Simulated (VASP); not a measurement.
# CeTe under changes of volume

One of the cells (29.353 Å³/atom); the others are scaled copies at fixed shape and fractional positions:

```
Ce Te
1.0
     3.88651    0.00000    0.00000
     0.00000    3.88651    0.00000
     0.00000    0.00000    3.88651
Ce Te
1 1
Cartesian
  0.0000 0.0000 0.0000
  1.9433 1.9433 1.9433
```

The cell comes from a database or a generator and needn't be the stable form of this composition.

```yaml
Program: VASP 6.6.1
Functional: PBE
Potentials_or_basis: VASP PAW PBE potentials, release 64 (Ce, Te)
Cutoff: 520 eV
k_mesh: 7 × 7 × 7
Occupations: fermi-dirac, width 0.05 eV
Spin: collinear spin, ferromagnetic start
Starting_moments: "[1.0, 0.0] μB"
```

```csv
volume (Å³/atom),energy over the lowest point (meV/atom),pressure (GPa),moment (μB per cell)
27.051,30.44,4.7,1.61
27.626,16.12,3.3,1.66
28.202,?,?,?
29.353,0.00,-0.3,1.77
29.928,2.86,-1.3,1.79
30.504,9.18,-2.2,1.80
```

Problem. What does the run at 28.202 Å³/atom give?

Solution. Energy over the lowest point 6.38 meV/atom; pressure 2.0 GPa; moment 1.72 μB per cell.

Worked out: A Birch-Murnaghan fit of order 3 (a polynomial in V^(-2/3)) to the other rows has its minimum at 29.23 Å³/atom with B0 = V·E''(V) = 56 GPa (rough, since the energies scatter). It gives 6.43 meV/atom at 28.202 Å³/atom, against the run's 6.38, and -dE/dV = 2.1 GPa, against 2.0. A parabola through the other rows of the moment, of slope 0.0697 μB per Å³/atom there, gives 1.71 μB, against the run's 1.72.

Energies are extrapolated to zero smearing.

Caveats: the magnetic or orbital state may not be the lowest; without U or exact exchange the f levels are misplaced, which can close gaps and shift moments and volumes.

Time and hardware: 5 timed runs behind this (PBE equation of state; inputs of 2 atoms) took 22 to 29 s of wall time each (median 27 s), on one MPI rank of Intel Xeon 6975P-C (Granite Rapids). Launch command: `mpirun -np 1 vasp_std > vasp.out`. The hosts were shared with other jobs.
